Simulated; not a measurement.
# ScIn3: strain energy, fitted

ScIn3, Pm-3m, a = 4.452 Å. The structure is a COD entry; whether it is the stable form wasn't checked. The program: PBEsol, PAW, 420 eV, Γ-centred 12×12×12 mesh on 4 atoms, Gaussian smearing 0.10 eV; no spin polarisation. Series: biaxial strain in the a-b plane, c and atoms relaxed; x is the strain in per cent. y is the free energy over the unstrained cell, V0 = 22.056 Å³/atom.

| x (%) | y (meV/atom) |
| --- | --- |
| -3.0 | 16.05 |
| -2.0 | 6.95 |
| -1.0 | 1.59 |
| 0.0 | 0.00 |
| 1.0 | 1.81 |
| 2.0 | ? |
| 3.0 | 13.61 |

Q: Fit y = c2 x² + c3 x³ to the other rows, turn c2 into a modulus, and predict the missing energy.

A: Least squares on the rows shown. y = 1.6483 x² − 0.044956 x³. In eV per unit strain² c2 is 16.48; M is the biaxial modulus (E = M V0 ε²): 16.48 × 160.2 / (22.056) = 120 GPa. At x = 2.0 the fit asked for gives 6.23 meV/atom. The run gave 6.51 meV/atom, so the fit is 0.28 meV/atom too low, 1.7 % of the span of the series, against an rms of 0.10 meV/atom on the fitted rows. With a term in x⁴ added, a fit to the same known rows predicts 6.26 meV/atom, no real gain.

Cost: 7 runs of about 5.2 core-minutes in all, on Intel Xeon 6975P-C (Granite Rapids) (shared hosts).